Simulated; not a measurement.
Runs of the program on MoS2. Symmetry: R3m, No. 160, trigonal system. The conventional cell has a = 3.160 Å, b = 3.160 Å, c = 18.450 Å, α = 90.00°, β = 90.00°, γ = 120.00°. Around Mo (site symmetry 3m) lie 6 S at 2.39 Å. S (site symmetry 3m) has 3 Mo at 2.39 Å as nearest neighbours. Around S (site symmetry 3m) lie 3 Mo at 2.39 Å. Measurements of this composition are mostly on another form, of space group No. 194.

```csv
task,level,k mesh,cutoff (eV),smearing,basis error allowed,gap on the mesh (eV),pressure (GPa),V0 of scaled cells (Å³/atom),B0 (GPa),largest force (eV/Å)
equation of state,PBEsol,10 × 10 × 10,-,fermi-dirac 0.05 eV,0.002 eV/atom,-,-,17.77,155,-
band structure,PBEsol,10 × 10 × 10,246,fermi-dirac 0.05 eV,0.002 eV/atom,0.91,0.4,-,-,0.26
phonons,PBE,10 × 10 × 10,263,fermi-dirac 0.05 eV,0.002 eV/atom,(b),-,-,-,0.52
equation of state,LDA,10 × 10 × 10,-,fermi-dirac 0.05 eV,0.002 eV/atom,-,-,17.46,163,-
equation of state,PBEsol,10 × 10 × 10,-,fermi-dirac 0.05 eV,0.001 eV/atom,-,-,17.77,155,-
single point,PBEsol,10 × 10 × 10,267,fermi-dirac 0.05 eV,0.001 eV/atom,0.91,0.4,-,-,0.26
band structure,r2SCAN,10 × 10 × 10,246,fermi-dirac 0.05 eV,0.002 eV/atom,1.06,(a),-,-,0.36
single point,PBE,6 × 6 × 6,246,fermi-dirac 0.03 eV,0.002 eV/atom,0.93,5.4,-,-,0.53
```

Alike in all rows: potentials or basis all-electron LAPW, scalar-relativistic; no spin polarisation; cell as given.

Fill in the values left out.

(a) 4.2; (b) 0.96.

Caveats: the cell was scaled at fixed shape and fractional positions, which overstates the stiffness of a crystal with free parameters, most of all of layers and chains (some runs).

A k mesh can miss the band edges, and the runs leave out spin-orbit coupling on Mo.

Not every run made on this cell is shown here.

Wall-clock times: PBE single point (3 atoms), 3.8 s; PBEsol single point (3 atoms), 50 s; PBEsol band structure (3 atoms), 51 s; r2SCAN band structure (3 atoms), 55 s; PBE phonon run, 2.9 min; LDA equation of state (3 atoms), 5.5 min; PBEsol equation of state (2 runs, 3 atoms), 5.4 to 5.6 min each. They ran on 2 threads of various AMD EPYC and Arm Neoverse processors. Each time covers all that its run computed. The hosts were shared, and the program was a development build.
